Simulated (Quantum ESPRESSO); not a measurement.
The system is AlP.

```
CELL_PARAMETERS angstrom
0.00000 2.72550 2.72550
2.72550 0.00000 2.72550
2.72550 2.72550 0.00000
ATOMIC_POSITIONS crystal
P 0.75000 0.75000 0.75000
Al 0.00000 0.00000 0.00000
```

```yaml
Program: Quantum ESPRESSO 7.5
Task: phonons
Functional: LDA
Potentials_or_basis: PseudoDojo 0.4.1 SR LDA stringent
Cutoff: 653 eV
Density_cutoff: 2612 eV
k_mesh: 6 × 6 × 6, shifted
Occupations: fermi-dirac, width 0.05 eV
Spin: no spin polarisation
Form_of_the_LDA_correlation: PW92
Mixing_beta: 0.5
Most_SCF_iterations: 120
SCF_threshold: 4e-10 Ry
```

The cell and the atoms were relaxed first, to 19.97 Å³/atom (a = 3.837 Å, b = 3.837 Å, c = 3.837 Å, α = 60.00°, β = 60.00°, γ = 60.00°), and the response was taken there.

The first run showed a gap, so the response started from a second, tighter run with fixed occupations.

The run gives a transverse optical frequency of 441 cm⁻¹, an electronic dielectric constant of 8.32 and Born charges of ±2.20 e.

**Question.** What are the longitudinal frequency and the static dielectric constant?

**Answer.** The longitudinal mode lies at 494 cm⁻¹, 53 cm⁻¹ over the transverse one, and the static constant is 10.45. The two agree with the Lyddane-Sachs-Teller relation: (494/441)² = 1.25 and 10.45/8.32 = 1.26.

Cost: the LDA phonon run behind this took 76 s (wall time) on one thread of Arm Neoverse V1. The host was shared with other jobs.
